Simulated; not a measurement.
# Two states of GdCu5

```xyz
6
Lattice="5.0550 0.0000 0.0000 -2.5275 4.3778 0.0000 0.0000 0.0000 4.1474" Properties=species:S:1:pos:R:3 pbc="T T T"
Cu   -0.0003    2.9187    0.0000
Cu    2.5273    1.4591    0.0000
Gd    0.0000    0.0000    0.0000
Cu    2.5275    0.0000    2.0737
Cu    1.2638    2.1889    2.0737
Cu   -1.2638    2.1889    2.0737
```

Single point with PBE. Cutoff 420 eV, PAW datasets, 6×6×6 Γ-centred k mesh, fermi-dirac filling (width 0.061 eV).

State A: Gd3 up (collinear spin). State B: no moments (no spin polarisation).

Q: Compare the two self-consistent states.

A: State A is lower by 1259.7 meV an atom at zero smearing; in free energy at this smearing B lies +1236.7 meV an atom from A.

| state | free energy (meV/atom) | largest moment in a small sphere (μB) | net moment (μB/cell) | gap on mesh (eV) | pressure (GPa) | largest force (eV/Å) |
| --- | --- | --- | --- | --- | --- | --- |
| A | 0.0 | 6.97 | 7.29 | metal | -0.5 | 0.00 |
| B | 1236.7 | 0.00 | 0.00 | metal | -0.3 | 0.00 |

Origin: a database entry at a rescaled volume. Caveats: f shells without a U or exact exchange are poorly placed; open f shell without moments.

Cost: of two timed runs behind this (inputs of 6 atoms), the shorter needed 2.3 min of wall time and the longer 5 min, on one thread (processor not recorded). The program was a development build.
